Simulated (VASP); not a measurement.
Write the native input for VASP 6.6.1 that does the following.

```yaml
Task: single point
Functional: PBE
Potentials_or_basis: VASP PAW PBE potentials, release 64 (Hf_pv, Te)
Cutoff: 520 eV
k_mesh: 8 × 8 × 4
Occupations: fermi-dirac, width 0.05 eV
Spin: no spin polarisation
Further_INCAR_settings: ALGO = Normal; EDIFF = 1e-07; NBANDS = 18
```

The structure of HfTe2 lies in POSCAR:

```
HfTe2
1.0
    3.9924001523      0.0000000000      0.0000000000
   -1.9962000762      3.4575199540      0.0000000000
    0.0000000000      0.0000000000      7.0323627100
Hf Te
1 2
Direct
    0.0000000000      0.0000000000      0.0000000000
    0.6666666667      0.3333333333      0.7526993500
    0.3333333333      0.6666666667      0.2473006500
```

The cell is a database's computed one.

The input as run:

INCAR

```
SYSTEM = HfTe2
PREC = Accurate
ENCUT = 520
EDIFF = 1E-7
ISMEAR = -1
SIGMA = 0.05
LREAL = .False.
LASPH = .True.
NELM = 100
ALGO = Normal
ISIF = 2
LWAVE = .False.
LCHARG = .False.
GGA = PE
NBANDS = 18
```

KPOINTS

```
Automatic mesh
0
Gamma
  8 8 4
  0 0 0
```

Potentials or basis: VASP PAW PBE potentials, release 64 (Hf_pv, Te).

Run with:

```bash
$ cat potpaw_PBE.64/Hf_pv/POTCAR potpaw_PBE.64/Te/POTCAR > POTCAR
$ mpirun -np 1 vasp_std > vasp.out
```

Results of the run:

The pressure is 0.5 GPa and the largest force is 0.198 eV/Å. The band gap on the k mesh is none (metal or under the smearing width).

Caveat: this functional lacks dispersion, which binds the layers, so the pressure and a relaxed spacing across them are unreliable.

Wall time 63 s on 1 thread of Intel(R) Xeon(R) Platinum 8488C (Sapphire Rapids) (shared host), peak memory 0.23 GiB.
